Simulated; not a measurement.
**TlF: two-dimensional strain map**

Level of theory: DFT r2SCAN, scalar-relativistic, plane waves, PAW. Cutoff 500 eV, Γ-centred 10×10×10 k-points, Gaussian smearing of 0.05 eV. Spin–orbit coupling is left out, which matters for the heavy elements here. No spin polarisation. Energies are free energies at this smearing, counted from the undisturbed cell; pressure is positive in compression.

The undisturbed cell (as given, not relaxed at this level; it stands at 1.2 GPa, and it needn't be the usual structure):

```
Tl F
1.0
    -1.88550    1.88550    3.05750
     1.88550   -1.88550    3.05750
     1.88550    1.88550   -3.05750
Tl F
1 1
Direct
  0.00000 0.00000 0.00000
  0.50000 0.50000 0.00000
```

The cell is strained by p along both x and y and by q along z, fractional coordinates fixed. Points are written (p, q).

Energy above the undisturbed cell in meV/atom (a dash: not computed):

| p \ q | -0.030 | -0.015 | 0.000 | 0.015 | 0.030 |
| --- | --- | --- | --- | --- | --- |
| -0.030 | 40.0 | 40.5 | 42.1 | 44.5 | 47.6 |
| -0.015 | 11.3 | 13.1 | 16.0 | 19.5 | 23.7 |
| 0.000 | -7.2 | -4.0 | 0.0 | 4.7 | 9.8 |
| 0.015 | -17.0 | -12.6 | -7.4 | -1.7 | 4.5 |
| 0.030 | -19.7 | -14.1 | -7.7 | -0.9 | 6.2 |

Pressure in GPa:

```csv
p \ q,-0.030,-0.015,0.000,0.015,0.030
-0.030,6.0,5.5,5.0,4.6,4.3
-0.015,3.8,3.3,2.9,2.6,2.3
0.000,1.9,1.5,1.2,0.9,0.6
0.015,0.4,0.0,-0.3,-0.5,-0.8
0.030,-0.9,-1.2,-1.5,-1.7,-1.9
```

Gap on the k-mesh in eV:

```csv
p \ q,-0.030,-0.015,0.000,0.015,0.030
-0.030,1.94,1.98,2.02,2.05,2.08
-0.015,2.09,2.13,2.16,2.20,2.23
0.000,2.23,2.26,2.30,2.33,2.36
0.015,2.35,2.39,2.42,2.46,2.49
0.030,2.47,2.50,2.54,2.57,2.60
```

Timing: 24 of the runs behind this (r2SCAN single point; inputs of 2 atoms) took 7.9 to 10 s of wall time each (median 8.2 s), on one thread of Arm Neoverse V1. Launch command: `dft run input.yaml --threads 1 --pin off --max-ram 2560MiB --backend cpu --events-out ev --progress --plain --runs-dir out`. The hosts were shared, so the times are rough. The program was a development build.
